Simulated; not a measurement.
Ionic part of the dielectric constant of MgZn2O3, mode by mode

All numbers below come from DFT PBE, scalar-relativistic, plane waves, PAW. Plane waves to 420 eV; Γ-centred k mesh 12×12×4; fixed occupations. No spin polarisation. Phonons by linear response, acoustic sum rule imposed.

Space group P-3m1 (No. 164), trigonal, a = 3.048 Å, c = 7.438 Å. Mg is surrounded by 6 O at 2.13 Å; Zn has 6 O at 2.16–2.17 Å; O on a site of symmetry 3m has 3 Mg at 2.13 Å and 3 Zn at 2.17 Å; around O on a site of symmetry -3m lie 6 Zn at 2.16 Å.

It was relaxed at this level from a Materials Project cell.

The primitive cell has V = 59.84 Å³ and ε∞,xx = 4.619. Each polar mode adds Δε = (4.92064×10⁷/V)·S/ν² along x, with S its oscillator strength in e²/amu, ν in cm⁻¹ and V in Å³.

Question: From these modes, find each Δε and ε0,xx.
```tsv
ν (cm⁻¹)	S_xx (e²/amu)
128.70	0.05116
197.02	0.5229
319.49	0.7613
```

Answer:
```tsv
ν (cm⁻¹)	Δε
128.70	2.54
197.02	11.08
319.49	6.13
```

The sum is 19.75, so ε0,xx = 24.37; the run's tensor has 24.37.

Question: Where do the longitudinal modes lie for a wave vector along x?

Answer: At 133.62, 247.73, 562.11 cm⁻¹. The Lyddane–Sachs–Teller product Π(ν_LO/ν_TO)² = 5.28 agrees with ε0/ε∞ = 5.28.

The PBE phonon run behind this needed 10 min on one thread of AMD EPYC 7R43 (Zen 3), with a peak memory of 1.6 GiB. The command was `dft run input.yaml --threads 1 --pin off --max-ram 2560MiB --backend cpu --events-out ev --progress --plain --runs-dir out`. The host was shared, and the program was a development build.
